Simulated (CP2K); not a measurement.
# Fe (Im-3m) in CP2K: single point with PBEsol

Aim: the single point of Fe with PBEsol.

Program: CP2K 2026.2. These are calculated values, not measurements. Logs are shortened: lines on timing, memory, paths and dates and some standing lists are left out, and cuts for length are marked.

### 1 The structure

Symmetry: Im-3m, No. 229, cubic system. The conventional cell has a = 2.886 Å, b = 2.886 Å, c = 2.886 Å, α = 90.00°, β = 90.00°, γ = 90.00°. Around Fe (site symmetry m-3m) lie 8 Fe at 2.50 Å.

### 2 Single point, PBEsol, collinear spin, ferromagnetic start

Contents of fe_scf.inp:

```
&GLOBAL
  PROJECT fe_scf
  RUN_TYPE ENERGY_FORCE
  PRINT_LEVEL LOW
&END GLOBAL
&FORCE_EVAL
  METHOD QS
  STRESS_TENSOR ANALYTICAL
  &DFT
    BASIS_SET_FILE_NAME BASIS_MOLOPT_UZH
    POTENTIAL_FILE_NAME POTENTIAL_UZH
    UKS T
    MULTIPLICITY 5
    &MGRID
      CUTOFF 500
      REL_CUTOFF 60
      NGRIDS 4
    &END MGRID
    &QS
      METHOD GPW
      EPS_DEFAULT 1.0E-10
    &END QS
    &KPOINTS
      SCHEME MONKHORST-PACK 13 13 13
      GAMMA_CENTERED T
      SYMMETRY T
      SYMMETRY_BACKEND SPGLIB
    &END KPOINTS
    &SCF
      SCF_GUESS ATOMIC
      EPS_SCF 1.0E-6
      MAX_SCF 150
      ADDED_MOS 11 15
      CHOLESKY OFF
      EPS_EIGVAL 1.0E-7
      &DIAGONALIZATION ON
        ALGORITHM STANDARD
      &END DIAGONALIZATION
      &MIXING ON
        METHOD PULAY_MIXING
        ALPHA 0.4
        BETA 1.5
        NBUFFER 6
      &END MIXING
      &SMEAR ON
        METHOD FERMI_DIRAC
        ELECTRONIC_TEMPERATURE 580.23
      &END SMEAR
    &END SCF
    &XC
      &XC_FUNCTIONAL
        &PBE
          PARAMETRIZATION PBESOL
        &END PBE
      &END XC_FUNCTIONAL
    &END XC
    &PRINT
      &KPOINTS ON
      &END KPOINTS
      &MULLIKEN ON
      &END MULLIKEN
      &MO ON
        ENERGIES T
        OCCUPATION_NUMBERS T
        &EACH
          QS_SCF 0
        &END EACH
        ADD_LAST NUMERIC
      &END MO
      &LOWDIN ON
      &END LOWDIN
      &HIRSHFELD ON
        SHAPE_FUNCTION DENSITY
      &END HIRSHFELD
      &E_DENSITY_CUBE ON
        STRIDE 2
      &END E_DENSITY_CUBE
      &V_HARTREE_CUBE ON
        STRIDE 2
      &END V_HARTREE_CUBE
      &ELF_CUBE ON
        STRIDE 2
      &END ELF_CUBE
    &END PRINT
  &END DFT
  &SUBSYS
    &CELL
      A 2.4993493153 0.0000000000 0.0000000000
      B -0.8331164384 2.3564091326 0.0000000000
      C -0.8331164384 -1.1782045663 2.0407101705
      PERIODIC XYZ
    &END CELL
    &COORD
      SCALED
      Fe  0.0000000000 0.0000000000 0.0000000000
    &END COORD
    &KIND Fe
      BASIS_SET TZVP-MOLOPT-PBE-GTH-q16
      POTENTIAL GTH-PBE-q16
      MAGNETIZATION 4.5
    &END KIND
    &PRINT
      &ATOMIC_COORDINATES ON
      &END ATOMIC_COORDINATES
      &CELL ON
      &END CELL
    &END PRINT
  &END SUBSYS
  &PRINT
    &FORCES ON
    &END FORCES
    &STRESS_TENSOR ON
    &END STRESS_TENSOR
  &END PRINT
&END FORCE_EVAL
```

Potentials or basis: POTENTIAL_UZH Fe GTH-PBE-q16; TZVP-MOLOPT-PBE-GTH basis.

Run with:

```bash
$ OMP_NUM_THREADS=1 cp2k.psmp -i fe_scf.inp -o fe_scf.out
```

fe_scf.out:

```text

 CP2K| version string:                                       CP2K version 2026.2
 CP2K| Input file name                                                fe_scf.inp

 GLOBAL| Force Environment number                                              1
 GLOBAL| Basis set file name                                    BASIS_MOLOPT_UZH
 GLOBAL| Potential file name                                       POTENTIAL_UZH
 GLOBAL| MM Potential file name                                     MM_POTENTIAL
 GLOBAL| Coordinate file name                                      __STD_INPUT__
 GLOBAL| Method name                                                        CP2K
 GLOBAL| Project name                                                     fe_scf
 GLOBAL| Run type                                                   ENERGY_FORCE
 GLOBAL| FFT library                                                       FFTW3
[... 8 lines left out ...]
 GLOBAL| CPU model name                                                  UNKNOWN

 CELL| Volume [angstrom^3]:                                            12.018741
 CELL| Vector a [angstrom]:       2.499     0.000     0.000   |a| =     2.499349
 CELL| Vector b [angstrom]:      -0.833     2.356     0.000   |b| =     2.499349
 CELL| Vector c [angstrom]:      -0.833    -1.178     2.041   |c| =     2.499349
 CELL| Angle (b,c), alpha [degree]:                                   109.471221
 CELL| Angle (a,c), beta  [degree]:                                   109.471221
 CELL| Angle (a,b), gamma [degree]:                                   109.471221
 CELL| Numerically orthorhombic:                                              NO
 CELL| Periodicity                                                           XYZ

 CELL_REF| Volume [angstrom^3]:                                        12.018741
 CELL_REF| Vector a [angstrom     2.499     0.000     0.000   |a| =     2.499349
 CELL_REF| Vector b [angstrom    -0.833     2.356     0.000   |b| =     2.499349
 CELL_REF| Vector c [angstrom    -0.833    -1.178     2.041   |c| =     2.499349
 CELL_REF| Angle (b,c), alpha [degree]:                               109.471221
 CELL_REF| Angle (a,c), beta  [degree]:                               109.471221
 CELL_REF| Angle (a,b), gamma [degree]:                               109.471221
 CELL_REF| Numerically orthorhombic:                                          NO
 CELL_REF| Periodicity                                                       XYZ

[... 8 lines left out ...]
 TOTAL NUMBERS AND MAXIMUM NUMBERS

  Total number of            - Atomic kinds:                                   1
                             - Atoms:                                          1
                             - Shell sets:                                     1
                             - Shells:                                        11
                             - Primitive Cartesian functions:                  6
                             - Cartesian basis functions:                     41
                             - Spherical basis functions:                     35

  Maximum angular momentum of- Orbital basis functions:                        3
                             - Local part of the GTH pseudopotential:          2
                             - Non-local part of the GTH pseudopotential:      3

 MODULE QUICKSTEP: ATOMIC COORDINATES IN ANGSTROM

   Atom Kind Element         X             Y             Z       Z(eff)     Mass
[... 154 lines left out ...]
  Exchange-correlation energy:                                -13.08822016224067
  Electronic entropic energy:                                  -0.00037409266795
  Fermi energy:                                                 0.45985255394342

  Total energy:                                              -123.42765995758703
  Total energy (extrapolated to T->0):                       -123.42747291125305

 MO| ALPHA EIGENVALUES AND OCCUPATION NUMBERS FOR K POINT 1
 MO|
 MO|  Index      Eigenvalue [a.u.]        Eigenvalue [eV]             Occupation
 MO|      1              -2.772227             -75.436141               1.000000
 MO|      2              -1.531595             -41.676813               1.000000
 MO|      3              -1.531595             -41.676813               1.000000
 MO|      4              -1.530567             -41.648843               1.000000
 MO|      5               0.295395               8.038108               1.000000
 MO|      6               0.295395               8.038108               1.000000
[... 366 lines left out ...]
 MO|     20               2.553733              69.490602               0.000000
 MO|     21               2.591494              70.518139               0.000000
 MO| Sum:                                                               6.000000
 MO| E(Fermi):            0.459853 a.u.         12.513224 eV
 MO| Band gap:            0.185288 a.u.          5.041939 eV

 [... the levels of further k-points ...]

  Integrated spin density:                                          2.4860052517
  Integrated absolute spin density:                                 2.6184808136

 The sum of alpha and beta density is written in Cube    file format to the file:

 fe_scf-ELECTRON_DENSITY-1_0.cube

 The spin density is written in Cube    file format to the file:

 fe_scf-SPIN_DENSITY-1_0.cube

 !-----------------------------------------------------------------------------!
                     Mulliken Population Analysis

 #  Atom  Element  Kind  Atomic population (alpha,beta) Net charge  Spin moment
       1     Fe       1         9.243003     6.756997    -0.000000     2.486005
 # Total charge and spin        9.243003     6.756997    -0.000000     2.486005

 !-----------------------------------------------------------------------------!

 !-----------------------------------------------------------------------------!
                           Hirshfeld Charges

  #Atom  Element  Kind  Ref Charge     Population       Spin moment  Net charge
      1       Fe     1      16.000    9.243   6.757            2.486     -0.000

  Total Charge                                                           -0.000
 !-----------------------------------------------------------------------------!

 LOWDIN POPULATION ANALYSIS

 #  Atom  Element  Kind  Atomic population (alpha,beta) Net charge  Spin moment
       1     Fe       1         9.243003     6.756997     0.000000     2.486005
 # Total charge and spin        9.243003     6.756997     0.000000     2.486005

               ----- ELF is computed on the real space grid -----

 ELF is written in Cube    file format to the file:

 fe_scf-ELF_S1-1_0.cube

 ELF is written in Cube    file format to the file:

 fe_scf-ELF_S2-1_0.cube

 ENERGY| Total FORCE_EVAL ( QS ) energy [hartree]           -123.427659804661317

 FORCES| Atomic forces [hartree/bohr]
 FORCES|   Atom     x               y               z               |f|
 FORCES|      1 -2.50838699E-15  4.52617189E-15  1.01985593E-14   1.14362953E-14
 FORCES| Sum    -2.50838699E-15  4.52617189E-15  1.01985593E-14
 FORCES| Total atomic force                                       1.14362953E-14

 STRESS| Analytical stress tensor [bar]
 STRESS|                        x                   y                   z
 STRESS|      x       -1.22456741136E+05   3.15848622898E+01   5.57005847492E+01
 STRESS|      y        3.15848622898E+01  -1.22434104564E+05   7.79646151941E+01
 STRESS|      z        5.57005847492E+01   7.79646151941E+01  -1.22343594463E+05
 STRESS| 1/3 Trace                                            -1.22411480054E+05
 STRESS| Determinant                                          -1.83428176127E+15

 STRESS| Eigenvectors and eigenvalues of the analytical stress tensor [bar]
 STRESS|                        1                   2                   3
 STRESS| Eigenvalues  -1.22479664829E+05  -1.22478759315E+05  -1.22276016019E+05
 STRESS|      x           0.809769962084      0.482434097036      0.333961001500
 STRESS|      y           0.300754769544     -0.829993924745      0.469741049390
 STRESS|      z          -0.503804701350      0.279941827712      0.817198504645
```

Run time: 12 min. Hardware: 1 thread of Arm Neoverse V2, shared host; peak memory 0.34 GiB.

What came out:

```yaml
Free_energy: -3358.6374 eV
Pressure: -12.2 GPa
Net_moment: 2.49 μB per cell
Absolute_moment: 2.62 μB per cell
Site_moments: Fe +2.49 μB
```

Caveat: the potentials were made for another functional, which shifts forces and pressure; the basis of atomic orbitals isn't converged, which shifts pressures, moduli and gaps.

### 3 The reference run

An earlier run on the cell as given: functional PBEsol; potentials or basis POTENTIAL_UZH Fe GTH-PBE-q16; TZVP-MOLOPT-PBE-GTH basis; density cutoff 6803 eV; k mesh 13 × 13 × 13; occupations fermi-dirac, width 0.05 eV; collinear spin, ferromagnetic start; starting moments [3.0] μB.

- Pressure: -12.2 GPa
- Net moment: 2.49 μB per cell
- Absolute moment: 2.62 μB per cell
- Site moments: Fe +2.49 μB
